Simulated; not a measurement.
Level of theory: DFT PBE, scalar-relativistic, plane waves, PAW. Settings: cutoff 420 eV, Γ-centred meshes spaced at most about 0.3 Å⁻¹, and about 0.25 Å⁻¹ or finer for metals (2π included), Gaussian smearing. No spin polarisation.

Each guess is relaxed in cell and atoms at zero pressure, on a coarse mesh first where it starts far from rest and then on a converged one. The steps can't lower the symmetry of the start, but it can rise. Energies are static (0 K, no zero-point motion).

Two unrelaxed guesses for TePtSe:

A.

```
Te Pt Se
1.0
     4.58089    0.00000    0.00000
    -2.29044    3.96716    0.00000
     0.00000    0.00000    4.53295
Te Pt Se
1 1 1
Direct
  0.00000 0.00000 0.00000
  0.33333 0.66667 0.50000
  0.66667 0.33333 0.50000
```

B.

```
Te Pt Se
1.0
     0.00000    4.05511    5.47580
     3.58485    0.00000    5.47580
     3.58485    4.05511    0.00000
Te Pt Se
2 2 2
Direct
  0.67707 0.67707 0.32293
  0.32293 0.32293 0.67707
  0.86363 0.86363 0.13637
  0.13637 0.13637 0.86363
  0.25000 0.25000 0.25000
  0.00000 0.00000 0.00000
```

Question: Which guess leads to the lower structure, and by how much?

Answer: B ends lower, by 122 meV/atom. A: P-6m2 at 27.5 Å³/atom → P-6m2 at 22.0 Å³/atom; B: F222 at 26.5 Å³/atom → F222 at 27.0 Å³/atom. Counting Se or Te atoms around Pt (for each partner element, those within 1.25 times its shortest distance or 1.15 times the sum of covalent radii, where it is the nearest in units of that sum or under 1.3; a plus sign parts groups by distance over the sum of covalent radii), the end of A has Pt 3+6 and the end of B has Pt 6. End of A. Conventional cell: a = 4.437 Å, c = 3.867 Å. Around Te lie 6 Pt at 3.21 Å and 6 Se at 3.21 Å; Pt is surrounded by 3 Se at 2.56 Å and 6 Te at 3.21 Å; Se has 3 Pt at 2.56 Å and 6 Te at 3.21 Å. End of B. Conventional cell: a = 5.013 Å, b = 8.795 Å, c = 14.715 Å. Te has 3 Pt at 2.70–2.76 Å, 4 Se at 3.06–3.18 Å and 1 Te at 3.50 Å; Pt has 2 Se at 2.65 Å, 3 Te at 2.70–2.76 Å, 1 Se at 2.91 Å and 2 Pt at 2.94 Å; around Se on its first site lie 4 Pt at 2.65 Å and 4 Te at 3.18 Å; 1 more site not described.

Cells without such a test can be saddle points. Shaken at random and relaxed again, the end of A falls into a cell with space group P3m1 (No. 156), 0.66 eV/atom lower and the lowest form computed, so it is a saddle point or a shallow minimum. Even the lowest of the cells shown lies +0.16 eV/atom against the elements. These runs have no spin–orbit coupling, which can matter for Pt and Te. Some structure types and database cells were kept out of the candidates from the start, so a known form may be missing.
